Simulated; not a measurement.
Input, command and steps of a relaxation.

```yaml
crystal:
  lattice:
    - [5.159537, -0.109732, -0.269161]
    - [-0.109732, 5.646789, -0.056763]
    - [-0.269161, -0.056763, 5.733435]
  atoms:
    - { symbol: Ti, position: [0.3695622868, 0.6413490405, 0.490527021] }
    - { symbol: Ti, position: [0.1718642414, 0.8374857559, 0.9658283784] }
    - { symbol: Ti, position: [0.6026192845, 0.1785053126, 0.2596388456] }
    - { symbol: Al, position: [0.6826342978, 0.9956306223, 0.7550687477] }
    - { symbol: Al, position: [0.1711838366, 0.3395247447, 0.9727265343] }
    - { symbol: Al, position: [0.8548500915, 0.7501036092, 0.3280372249] }
    - { symbol: Al, position: [0.6394697722, 0.5789280277, 0.9455901885] }
    - { symbol: Al, position: [0.1359754199, 0.1020241058, 0.5126578678] }
    - { symbol: Al, position: [0.8962685017, 0.4513998044, 0.624607776] }
  symmetry: { detect: false }
basis:
  ecutwfc: 420
kpoints:
  mp_grid: { grid: [3, 2, 2], shift: [0.0, 0.5, 0.5] }
hamiltonian:
  xc: pbe
scf:
  occupations: { method: gaussian, width: 0.1 }
  lower_state_search: "off"
output:
  forces: true
  stress: true
  eigenvalues: true
relax:
  adjacent_minimum: "off"
  f_tol: 0.04
  max_steps: 70
  cell: { stress_tol: 0.3 }
```

```bash
dft run input.yaml --threads 2 --pin off --max-ram 5120MiB --backend cpu --events-out ev --progress --plain --runs-dir out
```

These are results of DFT PBE, scalar-relativistic, plane waves, PAW, not measurements.

Of 11 frames 10 are shown, positions in Å and forces in eV/Å; the SCF threshold varies from step to step. Steps run on the plane waves of an earlier cell, with a Pulay correction in the pressure. The basis is chosen afresh for the last frame, the zero of the energies, and can be on the way; energy and pressure step there, also at an unchanged geometry.

```xyz
9
Lattice="5.1595 -0.1097 -0.2692 -0.1097 5.6468 -0.0568 -0.2692 -0.0568 5.7334" Properties=species:S:1:pos:R:3:forces:R:3 pbc="T T T" step=1 free_energy_over_end_meV_per_atom=322.18 pressure_GPa=-4.07
Ti    1.7044    3.5532    2.6765    0.0990   -0.4260   -0.6040
Ti    0.5349    4.6554    5.4437    0.1270    0.2650    0.2170
Ti    3.0198    0.9271    1.3163    0.1100   -0.2670    0.0000
Al    3.2096    5.5043    4.0889   -0.3330    0.6020   -0.1280
Al    0.5842    1.8432    5.5117    0.5260   -0.6960    1.5540
Al    4.2400    4.1233    1.6081   -0.0900    0.5850   -0.2080
Al    2.9813    3.1452    5.2165   -0.7090    0.0050    0.4100
Al    0.5524    0.5321    2.8969    1.2270   -0.5140   -0.5960
Al    4.4067    2.4152    3.3143   -0.9560    0.4460   -0.6440
9
Lattice="4.9969 -0.1128 -0.2085 -0.1179 5.5167 -0.1494 -0.2019 -0.1492 5.6043" Properties=species:S:1:pos:R:3:forces:R:3 pbc="T T T" step=2 free_energy_over_end_meV_per_atom=206.70 pressure_GPa=0.16
Ti    1.6851    3.3357    2.4607    0.1180   -0.2540   -0.3620
Ti    0.5666    4.4928    5.2801   -0.2850   -0.1270    0.0010
Ti    2.9846    0.8414    1.2836    0.5830   -0.1390   -0.5200
Al    3.0818    5.3875    3.9228   -0.1050    0.2350   -0.0570
Al    0.5818    1.6493    5.5286   -0.2460    0.0930    0.8600
Al    4.1176    4.0390    1.5429    0.1630    0.0200    0.2540
Al    2.8214    3.0035    5.1104   -0.4620    0.0730    0.2500
Al    0.7420    0.4597    2.7711    0.4470   -0.1050   -0.2580
Al    4.2708    2.3010    3.2397   -0.2120    0.2030   -0.1670
9
Lattice="4.9960 -0.1309 -0.1563 -0.1465 5.4791 -0.2908 -0.1515 -0.2909 5.5109" Properties=species:S:1:pos:R:3:forces:R:3 pbc="T T T" step=3 free_energy_over_end_meV_per_atom=143.28 pressure_GPa=1.21
Ti    1.7163    3.1817    2.2788   -0.0050    0.0250   -0.0470
Ti    0.5136    4.3260    5.0683   -0.1310   -0.0210   -0.3630
Ti    3.1059    0.7510    1.1592    0.3370   -0.1020   -0.0930
Al    3.0628    5.2675    3.7145   -0.0860    0.0030   -0.1420
Al    0.5409    1.5034    5.5565   -0.1850    0.1410    0.3520
Al    4.1462    3.9332    1.5011    0.2950   -0.1980    0.2120
Al    2.7437    2.8740    5.0058   -0.3970    0.2570    0.2750
Al    0.8830    0.3966    2.6662    0.1480    0.0060   -0.2260
Al    4.2905    2.1811    3.1894    0.0240   -0.1110    0.0320
9
Lattice="5.0328 -0.0856 -0.0546 -0.1019 5.4617 -0.3439 -0.0437 -0.3450 5.4815" Properties=species:S:1:pos:R:3:forces:R:3 pbc="T T T" step=4 free_energy_over_end_meV_per_atom=98.33 pressure_GPa=0.98
Ti    1.8362    3.1140    2.3250   -0.0760   -0.0500    0.2070
Ti    0.5398    4.2929    4.9081   -0.2800    0.0820   -0.3350
Ti    3.2791    0.7313    1.1754    0.4370   -0.0120   -0.1680
Al    3.0762    5.2781    3.6460   -0.2980   -0.0280   -0.0550
Al    0.7463    1.4867    5.5840    0.0120    0.0780    0.1130
Al    4.3125    3.8573    1.6069    0.2540   -0.1880    0.0370
Al    2.8574    2.9947    5.0950   -0.2510    0.3640    0.2680
Al    0.9702    0.3556    2.5093    0.1280   -0.0020   -0.2020
Al    4.4009    2.1083    3.3195    0.0750   -0.2430    0.1360
9
Lattice="5.0383 -0.0464 0.0346 -0.0634 5.4749 -0.4126 0.0517 -0.4152 5.4524" Properties=species:S:1:pos:R:3:forces:R:3 pbc="T T T" step=5 free_energy_over_end_meV_per_atom=63.66 pressure_GPa=0.84
Ti    1.9234    3.0473    2.3624    0.0470   -0.0200    0.4320
Ti    0.5248    4.2904    4.7033   -0.0560    0.1280   -0.0750
Ti    3.4710    0.7247    1.1667   -0.0340    0.1500    0.0170
Al    3.0772    5.2789    3.5698   -0.3980    0.0760    0.0880
Al    0.8941    1.4561    5.6156    0.3380   -0.0730   -0.4370
Al    4.4506    3.7983    1.6762   -0.0480    0.0150   -0.2340
Al    2.9032    3.0891    5.1592    0.0190    0.2990    0.1270
Al    1.0698    0.3153    2.3900    0.0520   -0.1570   -0.1700
Al    4.4751    2.0489    3.4235    0.0800   -0.4170    0.2520
9
Lattice="5.0544 0.0856 0.0790 0.0842 5.3985 -0.3035 0.0977 -0.3104 5.3887" Properties=species:S:1:pos:R:3:forces:R:3 pbc="T T T" step=7 free_energy_over_end_meV_per_atom=7.94 pressure_GPa=0.75
Ti    2.0861    2.8935    2.6518   -0.1180    0.1580    0.0000
Ti    0.5185    4.4285    4.5876    0.0200   -0.0750   -0.2230
Ti    3.6414    1.0087    1.1267   -0.0230    0.0330    0.0280
Al    2.9510    5.4526    3.6274    0.4140   -0.0400   -0.1690
Al    1.2833    1.6109    5.4754   -0.1780    0.2860    0.1260
Al    4.6104    3.7914    1.8562   -0.0010   -0.0020    0.0610
Al    3.0471    3.4735    5.3266   -0.1350   -0.0100    0.1010
Al    1.1132    0.2556    2.0991    0.0440   -0.1570   -0.0660
Al    4.6002    1.9728    3.6764   -0.0220   -0.1940    0.1410
9
Lattice="5.0990 0.0469 0.0372 0.0436 5.3705 -0.2499 0.0500 -0.2548 5.3787" Properties=species:S:1:pos:R:3:forces:R:3 pbc="T T T" step=8 free_energy_over_end_meV_per_atom=0.69 pressure_GPa=-0.09
Ti    2.0418    2.8493    2.7237    0.0660    0.0010   -0.0190
Ti    0.4202    4.4867    4.5214   -0.0710   -0.0660    0.0110
Ti    3.6736    1.0319    1.0959    0.0700    0.0690    0.0380
Al    2.9406    5.4298    3.5998   -0.0930   -0.0060    0.0400
Al    1.2085    1.7191    5.5252    0.0430   -0.0480    0.0220
Al    4.5948    3.7225    1.8739    0.0260    0.0050    0.0030
Al    2.9643    3.5420    5.3673   -0.0250    0.0050   -0.0460
Al    1.1316    0.1982    2.0295    0.0220    0.0190   -0.0280
Al    4.6002    1.9222    3.7038   -0.0370    0.0200   -0.0210
9
Lattice="5.0762 0.0445 0.0349 0.0407 5.3908 -0.2751 0.0487 -0.2804 5.3893" Properties=species:S:1:pos:R:3:forces:R:3 pbc="T T T" step=9 free_energy_over_end_meV_per_atom=-0.11 pressure_GPa=-0.06
Ti    2.0435    2.8423    2.7214   -0.0280   -0.0220    0.0180
Ti    0.3649    4.4519    4.4881    0.0650    0.0020   -0.0400
Ti    3.7014    1.0647    1.1068   -0.0500    0.0120    0.0140
Al    2.8938    5.4398    3.6060    0.0210   -0.0080   -0.0320
Al    1.2190    1.6761    5.5154   -0.0110    0.0260    0.0070
Al    4.5795    3.7262    1.8601   -0.0100    0.0350   -0.0220
Al    2.9210    3.5516    5.3745    0.0180   -0.0210    0.0030
Al    1.1528    0.1797    2.0044   -0.0170    0.0020    0.0280
Al    4.5742    1.9073    3.6926    0.0120   -0.0260    0.0240
9
Lattice="5.0742 0.0515 0.0430 0.0483 5.3874 -0.2730 0.0576 -0.2784 5.3878" Properties=species:S:1:pos:R:3:forces:R:3 pbc="T T T" step=10 free_energy_over_end_meV_per_atom=-0.28 pressure_GPa=0.02
Ti    2.0439    2.8138    2.7493    0.0010    0.0020   -0.0030
Ti    0.3904    4.4630    4.4795    0.0000   -0.0010   -0.0010
Ti    3.6988    1.0871    1.0973   -0.0030    0.0030    0.0000
Al    2.9188    5.4261    3.5885    0.0020    0.0080   -0.0060
Al    1.2241    1.6983    5.5261   -0.0010    0.0060   -0.0050
Al    4.5794    3.7344    1.8766    0.0040    0.0070   -0.0070
Al    2.9341    3.5670    5.3892   -0.0020   -0.0090    0.0070
Al    1.1584    0.1724    1.9948   -0.0010   -0.0070    0.0060
Al    4.5828    1.9048    3.7060   -0.0010   -0.0100    0.0090
9
Lattice="5.0742 0.0515 0.0430 0.0483 5.3874 -0.2730 0.0576 -0.2784 5.3878" Properties=species:S:1:pos:R:3:forces:R:3 pbc="T T T" step=11 free_energy_over_end_meV_per_atom=0.00 pressure_GPa=0.01
Ti    2.0439    2.8138    2.7493    0.0010    0.0020   -0.0030
Ti    0.3904    4.4630    4.4795    0.0000   -0.0010   -0.0010
Ti    3.6988    1.0871    1.0973   -0.0030    0.0030    0.0000
Al    2.9188    5.4261    3.5885    0.0020    0.0080   -0.0060
Al    1.2241    1.6983    5.5261   -0.0010    0.0060   -0.0050
Al    4.5794    3.7344    1.8766    0.0040    0.0070   -0.0070
Al    2.9341    3.5670    5.3892   -0.0020   -0.0090    0.0070
Al    1.1584    0.1724    1.9948   -0.0010   -0.0070    0.0060
Al    4.5828    1.9048    3.7060   -0.0010   -0.0100    0.0090
```

It took 19 s on 2 threads of Intel(R) Xeon(R) Platinum 8375C CPU @ 2.90GHz (Ice Lake) (shared host), peak memory 0.46 GiB.

The k mesh is coarse.